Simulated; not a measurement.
Mg3Si under changes of volume

One of the cells (20.050 Å³/atom); the others are scaled copies at fixed shape and fractional positions:

```
CELL_PARAMETERS angstrom
3.12725 0.00000 0.00000
0.00000 4.93519 0.00000
0.00000 0.00000 5.19634
ATOMIC_POSITIONS crystal
Si 0.50000 0.00000 0.16437
Mg 0.50000 0.50000 0.84138
Mg 0.00000 0.50000 0.32648
Mg 0.00000 0.00000 0.66778
```

The cell comes from a database or a generator and needn't be the stable form of this composition.

```yaml
Program: an electronic-structure code
Functional: PBEsol
Potentials_or_basis: all-electron LAPW, scalar-relativistic
Cutoff: 131 eV (chosen from the basis error)
Basis_error_allowed: 0.001 eV/atom
k_mesh: 9 × 6 × 5
Occupations: fermi-dirac, width 0.05 eV
Spin: no spin polarisation
```

```tsv
volume (Å³/atom)	energy over the lowest point (meV/atom)	pressure (GPa)	largest force (eV/Å)
18.847	3.54	1.8	0.030
19.248	0.45	0.7	0.032
19.649	0.00	-0.3	0.034
20.050	?	?	?
20.451	5.96	-2.0	0.036
20.852	11.92	-2.7	0.037
21.252	19.61	-3.4	0.040
```

Task: What does the run at 20.050 Å³/atom give?

Result: Energy over the lowest point 1.92 meV/atom; pressure -1.2 GPa; largest force 0.035 eV/Å.

Worked out: A Birch-Murnaghan fit of order 3 (a polynomial in V^(-2/3)) to the other rows has its minimum at 19.52 Å³/atom with B0 = V·E''(V) = 48 GPa and B' = 4.1 at fixed shape and positions, which overstates the stiffness. It gives 1.91 meV/atom at 20.050 Å³/atom, against the run's 1.92, and -dE/dV = -1.2 GPa, against -1.2.

Energies are extrapolated to zero smearing.

Time and hardware: 7 timed runs behind this (PBEsol single point; inputs of 4 atoms) needed 10 to 11 s of wall time each (median 11 s), on 2 threads of Arm Neoverse V2. Launch command: `dft run input.yaml --threads 2 --pin off --max-ram 8192MiB --backend cpu --events-out ev --progress --plain --runs-dir out`. The hosts were shared, so the times are rough. The program was a development build.
